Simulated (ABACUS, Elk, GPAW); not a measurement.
# Cost and result for the bulk modulus of PbSe

Symmetry: Fm-3m, No. 225, cubic system. Conventional cell: a = 6.121 Å, b = 6.121 Å, c = 6.121 Å, α = 90.00°, β = 90.00°, γ = 90.00°. Pb (site symmetry m-3m) has 6 Se at 3.06 Å as nearest neighbours. Around Se (site symmetry m-3m) lie 6 Pb at 3.06 Å.

| rung | level | program and potentials | cutoff (eV) | k mesh | smearing | core time | chip | bulk modulus (GPa) | notes |
| --- | --- | --- | --- | --- | --- | --- | --- | --- | --- |
| LDA | LDA | GPAW, PAW data sets generated for this functional | 600 | 6 × 6 × 6 | fermi-dirac 0.05 | 27 s | AMD EPYC 9R45 Zen 5 | 55.1 | - |
| GGA + dispersion | BLYP+D3(BJ) | GPAW, PAW data sets generated for this functional | 600 | 6 × 6 × 6 | fermi-dirac 0.05 | 35 s | Intel Xeon 6975P-C Granite Rapids | 49.2 | - |
| GGA + dispersion | OLYP+D3(BJ) | GPAW, PAW data sets generated for this functional | 600 | 6 × 6 × 6 | fermi-dirac 0.05 | 38 s | Intel Xeon 6975P-C Granite Rapids | 52.7 | - |
| GGA + dispersion | PBEsol+D3(zero damping) | GPAW, PAW data sets generated for this functional | 600 | 6 × 6 × 6 | fermi-dirac 0.05 | 59 s | Intel Xeon Platinum 8375C Ice Lake | 51.7 | - |
| GGA | PBEint | GPAW, PAW data sets generated for this functional | 600 | 6 × 6 × 6 | fermi-dirac 0.05 | 62 s | Intel Xeon Platinum 8375C Ice Lake | 49.4 | - |
| GGA | PBEsol | ABACUS, PseudoDojo NC SR 0.4.1 PBEsol standard, plane waves | 1184 | 8 × 8 × 8 | fermi-dirac 0.05 | - | - | 53.1 | - |
| GGA | PBEsol | Elk, all-electron APW+lo, large basis | - | 8 × 8 × 8 | fermi-dirac 0.05 | - | - | (a) | - |
| GGA | PBE | ABACUS, PseudoDojo NC SR 0.4.1 PBE standard, plane waves | 1184 | 8 × 8 × 8 | fermi-dirac 0.05 | - | - | 47.0 | - |

Times are single runs on shared hosts and different chips, so they are rough; meshes, cutoffs and the tasks' sizes weigh on the time. Task: equation of state. All rows: no spin polarisation. Smearing widths are in eV. The cell comes from a database and isn't always the measured one. Meshes differ between rows, which moves values too. Meshes are those of the run's cell of 2 atoms unless a note names another. Runs on faulty files, with rough fits or with known faults for this quantity aren't shown. No row holds spin-orbit coupling.

Q: Estimate the value left out from the other rows.

A: (a) 53.0 GPa.
